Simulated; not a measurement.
The calculation used an electronic-structure code, DFT PBE, scalar-relativistic, plane waves, PAW. All cells share a 420 eV cutoff and Γ-centred k meshes spaced at most about 0.3 Å⁻¹ (2π included). No spin polarisation.

All energies are static (0 K, no zero-point motion).

Compare these two cells of AlGa₃N₄, each relaxed at this level.

A.

```
Al Ga N
1.0
     4.51141    0.00000    0.00000
     0.00000    4.51141    0.00000
     0.00000    0.00000    4.51141
Al Ga N
1 3 4
Direct
  0.00000 0.00000 0.00000
  0.50000 0.50000 0.00000
  0.50000 0.00000 0.50000
  0.00000 0.50000 0.50000
  0.75575 0.75575 0.24425
  0.75575 0.24425 0.75575
  0.24425 0.75575 0.75575
  0.24425 0.24425 0.24425
```

B.

```
Al Ga N
1.0
     3.19293    0.00000    0.00000
     0.00000    3.19293    0.00000
     0.00000    0.00000    9.00669
Al Ga N
1 3 4
Direct
  0.50000 0.50000 0.00000
  0.00000 0.00000 0.75455
  0.00000 0.00000 0.24545
  0.50000 0.50000 0.50000
  0.50000 0.00000 0.88301
  0.00000 0.50000 0.11699
  0.50000 0.00000 0.37287
  0.00000 0.50000 0.62713
```

Task: Which placement of the atoms is lower in energy, and by how much?

Result: They are level within the accuracy (under 1 meV/atom apart). The two share one framework of sites and differ in which element sits where. A has Al and Ga ordered on zinc blende sites, space group P-43m (No. 215), 11.5 Å³/atom and a gap of 2.15 eV on its mesh; B has Al and Ga ordered on zinc blende sites, space group P-4m2 (No. 115), 11.5 Å³/atom and a gap of 2.05 eV. Counting N atoms around Al and Ga (those within 1.25 times the shortest such distance or 1.15 times the sum of covalent radii), A and B both have Al 4, Ga 4. In A, Al has 4 N at 1.91 Å; Ga is surrounded by 4 N at 1.97 Å; around N lie 1 Al at 1.91 Å and 3 Ga at 1.97 Å. In B, around Al lie 4 N at 1.91 Å; Ga on a site of symmetry 2mm is surrounded by 4 N at 1.97 Å; around N on its first site lie 2 Al at 1.91 Å and 2 Ga at 1.97 Å; 2 more sites not described. Origin: A, reached from a Materials Project cell; B, invented. Shaken at random and relaxed again, B came back. The lowest form computed isn't among them: it has Al and Ga ordered on wurtzite sites, space group Pm (No. 6), 11.5 Å³/atom, is reached from a Materials Project cell and lies 7 meV/atom below the best shown. Checks on B: no imaginary mode on a 2×2×1 q mesh.

Kohn–Sham gaps at this level usually fall short of measured ones.
